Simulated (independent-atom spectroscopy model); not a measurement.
NaSr₃IrO₆: electron backscattering and penetration

Material: NaSr₃IrO₆, density 5.98 g/cm³ (from a DFT-relaxed cell). Simulated by single-scattering Monte Carlo in a thick homogeneous target (6000 tracks per energy, so values carry statistical noise): Dirac partial-wave elastic cross sections of free atoms and continuous slowing down by the Joy-Luo formula, without straggling or secondary electrons. Tracks are followed down to 3 % of the beam energy or 100 eV, whichever is larger.

Beam tilt 60° from the normal.

| beam (keV) | backscatter coefficient | mean exit energy / beam energy | depth holding 99 % of tracks (nm) | median deposition depth (nm) | radius holding 90 % of exits (nm) |
| --- | --- | --- | --- | --- | --- |
| 2 | 0.47 | 0.72 | 40 | 9.0 | 25 |
| 7 | 0.51 | 0.77 | 260 | 65 | 160 |
| 30 | 0.55 | 0.80 | 2800 | 730 | 1700 |

Run: 0.97 s of CPU time on 1 thread of Intel(R) Xeon(R) Processor @ 2.60GHz (shared host), peak memory 0.87 GiB.
